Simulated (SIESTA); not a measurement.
## KNbO3 under changes of volume

One of the cells (13.605 Å³/atom); the others are scaled copies at fixed shape and fractional positions:

```
Nb K O
1.0
     4.08220    0.00000    0.00000
     0.00000    4.08220    0.00000
     0.00000    0.00000    4.08220
Nb K O
1 1 3
Cartesian
  2.0411 2.0411 2.0411
  0.0000 0.0000 0.0000
  2.0411 2.0411 0.0000
  2.0411 0.0000 2.0411
  0.0000 2.0411 2.0411
```

Measurements of this composition are mostly on another form, of space group No. 38.

| Item | Value |
| --- | --- |
| Program | SIESTA 5.4.2 |
| Functional | BP86 |
| Potentials or basis | PseudoDojo 0.4 standard (PBE files) |
| Basis | TZP (energy shift 0.002 Ry; d shell added on K) |
| Grid cutoff | 800 Ry |
| Energy shift | 0.002 Ry |
| k mesh | 7 × 7 × 7 |
| Occupations | fermi-dirac, width 0.05 eV |
| Spin | no spin polarisation |

```tsv
volume (Å³/atom)	energy over the lowest point (meV/atom)	pressure (GPa)	gap on the mesh (eV)
12.789	9.72	6.8	1.37
13.061	1.57	2.8	1.34
13.333	0.00	-0.9	1.30
13.605	4.26	-4.1	1.26
13.878	13.91	-7.2	1.23
14.150	?	?	?
14.422	46.98	-12.1	1.16
```

Task: What does the run at 14.150 Å³/atom give?

Result: Energy over the lowest point 28.36 meV/atom; pressure -9.8 GPa; gap on the mesh 1.19 eV.

Worked out: A Birch-Murnaghan fit of order 3 (a polynomial in V^(-2/3)) to the other rows has its minimum at 13.27 Å³/atom with B0 = V·E''(V) = 173 GPa and B' = 4.1. It gives 28.29 meV/atom at 14.150 Å³/atom, against the run's 28.36, and -dE/dV = -9.8 GPa, against -9.8. A straight line through the other rows of the gap, of slope -1.77 eV per unit of ln V, gives 1.19 eV, against the run's 1.19.

Energies are extrapolated to zero smearing.

Caveats: semicore shells carry a single zeta, which can move pressures by several GPa and volumes by a few percent; the potentials were made for another functional, which shifts forces and pressure; an odd mesh through Γ misses points on the zone boundary, where band edges often lie; the basis of atomic orbitals isn't converged, which shifts pressures, moduli and gaps. Spin-orbit coupling on Nb is left out.

Time and hardware: 7 timed runs behind this (BP86 single point; inputs of 5 atoms) took 2.9 to 3.3 min of wall time each (median 3.2 min), on one thread of Arm Neoverse V1. Launch command of the longest: `siesta KNbO3.fdf > KNbO3.out 2>&1`. The hosts were shared, so the times are rough.
